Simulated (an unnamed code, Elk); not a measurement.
# Convergence of Tc

```
Tc
1.0
     2.73658    0.00000    0.00000
    -1.36829    2.36995    0.00000
     0.00000    0.00000    4.39490
Tc
2
Direct
  0.33333 0.66667 0.25000
  0.66667 0.33333 0.75000
```

Atom numbers follow the list: Tc1, Tc2.

Structure from Materials Project entry mp-113 (possibly hypothetical), not relaxed further.

Sphere radii of the base run: Tc 2.35 bohr.

Method: Elk 11.2.3 with local patches, DFT, PBE, all-electron APW+lo, Dirac cores, scalar-relativistic bands.

The runs use a Γ-centred 12×12×7 k mesh, Fermi–Dirac smearing of 0.0544 eV, R·Kmax = 8 on the mean sphere radius, lmax = 10, no spin polarisation; the unnamed code's LAPW agrees with Elk's plain run of this crystal in finding no gap (where the two part, Elk's levels and gaps are left out). One setting is then changed at a time. Where lmaxapw falls under 7, lmaxo is cut to it too; an energy that falls with a smaller angular cutoff is a truncation error, not a better state.

```
  lmaxapw  free energy less the base's (meV/atom)  Vzz Tc1 (10²¹ V/m²)  Tc1 1s below the Fermi level (eV)  charge in the sphere of Tc1 (e)  loops  basis size at Γ
10 (base)                                     0.0                -1.67                           20851.81                           41.053     19              171
        5                                       ?                -1.54                           20851.80                           41.058     20              171
        8                                       ?                -1.67                           20851.80                           41.054     19              171
       12                                     0.4                -1.67                           20851.81                           41.053     19              171
```

**Question.** Fill in "free energy less the base's (meV/atom)" for the row "8".

**Answer.** -7.2.

**Question.** Give the missing entry: row "5", column "free energy less the base's (meV/atom)".

**Answer.** -113.

Wall times with 2 atoms in the input: unnamed code, 46 s, on one thread (processor not recorded). Time covers all that its run computed. The unnamed code was a development build.
